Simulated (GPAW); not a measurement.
The system is ZnSe.

```xyz
4
Lattice="4.1077 0.0000 0.0000 0.0000 4.1077 0.0000 0.0000 0.0000 6.0704" Properties=species:S:1:pos:R:3 pbc="T T T"
Se    2.0539    0.0000    4.5753
Se    0.0000    2.0539    1.4950
Zn    2.0539    2.0539    0.0000
Zn    0.0000    0.0000    0.0000
```

Measurements of this composition are mostly on another form, of space group No. 216.

```yaml
Program: GPAW 26.7.0
Task: relaxation of cell and atoms
Functional: LDA
Potentials_or_basis: the program's PAW data sets (release 1.2.1) made for this functional
Cutoff: 600 eV
Basis: pw
k_mesh: 5 × 5 × 4
Occupations: fermi-dirac, width 0.05 eV
Spin: no spin polarisation
```

At the start: pressure -4.9 GPa; volume 25.61 Å³/atom.

Where does the relaxation end?

Over 17 steps the energy falls by 53.0 meV/atom and the volume is 20.73 Å³/atom (-19.0 %); space group P4/nmm (No. 129, to 0.05 Å).

Step by step:
```
step  energy change (eV)  largest force (eV/Å)  pressure (GPa)  volume (Å³)
   1              0.0000                0.6591           -4.85       102.43
   2             -0.0351                0.5076           -4.23       101.58
   3             -0.1119                0.3397           -0.49        97.21
   4             -0.1154                0.2551           -0.82        97.36
   5             -0.1257                0.0883           -1.33        97.02
   6             -0.1408                0.0905           -1.58        95.43
   7             -0.1520                0.1329           -1.14        93.18
   8             -0.1566                0.0374           -0.41        91.75
   9             -0.1576                0.0323           -0.09        91.46
  10             -0.1583                0.0693            0.05        91.31
  11             -0.1611                0.1576            0.39        90.72
  12             -0.1672                0.2741            0.86        89.40
  13             -0.1801                0.4157            1.53        86.47
  14             -0.1941                0.4232            1.74        83.57
  15             -0.2058                0.2584            0.95        82.85
  16             -0.2114                0.0644            0.11        83.06
  17             -0.2120                0.0007           -0.01        82.93
```

Final structure:
```
CELL_PARAMETERS angstrom
3.98688 0.00000 0.00000
0.00000 3.98688 0.00000
0.00000 0.00000 5.21712
ATOMIC_POSITIONS crystal
Se 0.50000 0.00000 0.71937
Se 0.00000 0.50000 0.28063
Zn 0.50000 0.50000 0.00000
Zn 0.00000 0.00000 0.00000
```

Caveat: the real-space grid changes only in steps as the cell moves; the volume moved by over 15 % at a fixed basis, so the end points are rough.

The LDA cell relaxation behind this (4 atoms in its input) took 8.8 min on one thread of Arm Neoverse V1. The host was shared with other jobs.
